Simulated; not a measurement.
Crystal: Ga2AsP.

```xyz
4
Lattice="1.9651 1.1346 6.4173 -1.9651 1.1346 6.4173 0.0000 -2.2691 6.4173" Properties=species:S:1:pos:R:3 pbc="T T T"
As    0.0000    0.0000   16.8466
Ga    0.0000    0.0000    9.5779
Ga    0.0000    0.0000    0.0471
P     0.0000    0.0000    7.2190
```

The cell comes from a database or a generator and needn't be the stable form of this composition.

Base run:

```yaml
Program: an electronic-structure code
Functional: r2SCAN
Potentials_or_basis: all-electron LAPW, scalar-relativistic
Cutoff: 299 eV (chosen from the basis error)
Basis_error_allowed: 0.002 eV/atom
k_mesh: 8 × 8 × 8
Occupations: fermi-dirac, width 0.05 eV
Spin: no spin polarisation
```

Its results: band gap on the k mesh 1.46 eV, direct; pressure 0.1 GPa; largest force 0.017 eV/Å.

The run is repeated on the same cell with these changes: functional from r2SCAN to PBE. What comes out?

Band gap on the k mesh 1.00 eV, direct; pressure 2.7 GPa; largest force 0.037 eV/Å.

r2SCAN gives the wider gap, since meta-GGAs in the generalised Kohn-Sham scheme recover part of the derivative discontinuity.

Wall times with 4 atoms in the input: r2SCAN band structure, 70 s; PBE band structure, 71 s. They ran on 2 threads of Intel Xeon Platinum 8259CL (Skylake/Cascade Lake). Each time covers all that its run computed. The hosts were shared, so the times are rough. The program was a development build.
